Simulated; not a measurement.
# Density of states of Hg

```yaml
crystal:
  lattice:
    - [-2.06969, 2.06969, 1.80226]
    - [2.06969, -2.06969, 1.80226]
    - [2.06969, 2.06969, -1.80226]
  atoms:
    - { symbol: Hg, position: [0.00000, 0.00000, 0.00000] }
```

Conventional cell: a = 4.139 Å, b = 4.139 Å, c = 3.605 Å, α = 90.00°, β = 90.00°, γ = 90.00°. Hg (atom 1) has 10 Hg at 3.44 to 3.60 Å as nearest neighbours.

The cell is the one relaxed in the Materials Project (mp-569289), not relaxed further here; entries there can be hypothetical.

Spin–orbit coupling is left out, though it moves levels of the heavy atoms by tenths of an eV or more.

The calculation used DFT, r2SCAN, all-electron LAPW, scalar-relativistic.

Settings: a Γ-centred 13×13×13 k mesh, Fermi–Dirac smearing of 0.08 eV, basis error target 0.5 meV/atom, no spin polarisation.

States per eV and cell, averaged over 0.6 eV, from -7.6 to 3.6 eV, with energies (bin centres) from the Fermi level; empty bins are left out. The partial columns, the largest 2 alone, are projections on Löwdin-orthogonalised atomic shells (those that the program's projection atoms carry: the occupied ones and, for some elements, an empty d or f shell; other empty shells have no column), summed over atoms of an element. Weights on diffuse s and p shells depend on that basis and aren't pure angular character.

| E (eV) | total | Hg 5d | Hg 6s |
| --- | --- | --- | --- |
| -7.4 | 0.15 | 0.13 | 0.02 |
| -6.8 | 7.89 | 7.58 | 0.30 |
| -6.2 | 8.83 | 8.67 | 0.15 |
| -5.6 | 0.20 | 0.06 | 0.14 |
| -5.0 | 0.23 | 0.04 | 0.19 |
| -4.4 | 0.26 | 0.03 | 0.22 |
| -3.8 | 0.30 | 0.03 | 0.26 |
| -3.2 | 0.35 | 0.03 | 0.30 |
| -2.6 | 0.46 | 0.03 | 0.40 |
| -2.0 | 0.55 | 0.03 | 0.49 |
| -1.4 | 0.54 | 0.02 | 0.50 |
| -0.8 | 0.15 | 0.00 | 0.14 |
| -0.2 | 0.09 | 0.00 | 0.06 |
| 0.4 | 0.16 | 0.00 | 0.03 |
| 1.0 | 0.30 | 0.00 | 0.01 |
| 1.6 | 0.51 | 0.00 | 0.02 |
| 2.2 | 0.58 | 0.00 | 0.02 |
| 2.8 | 0.44 | 0.00 | 0.02 |
| 3.4 | 0.47 | 0.00 | 0.01 |

Q: Where is the centre of the filled Hg 5d states between -14 eV and the top of the filled states?

A: -6.48 eV from the Fermi level.

Time and hardware: the run behind this took 24 s on one thread of Arm Neoverse V2. The command was `dft run input.yaml --threads 1 --pin off --max-ram 2048MiB --backend cpu --events-out ev --progress --plain --runs-dir out`. The host was shared with other jobs. The program was a development build.
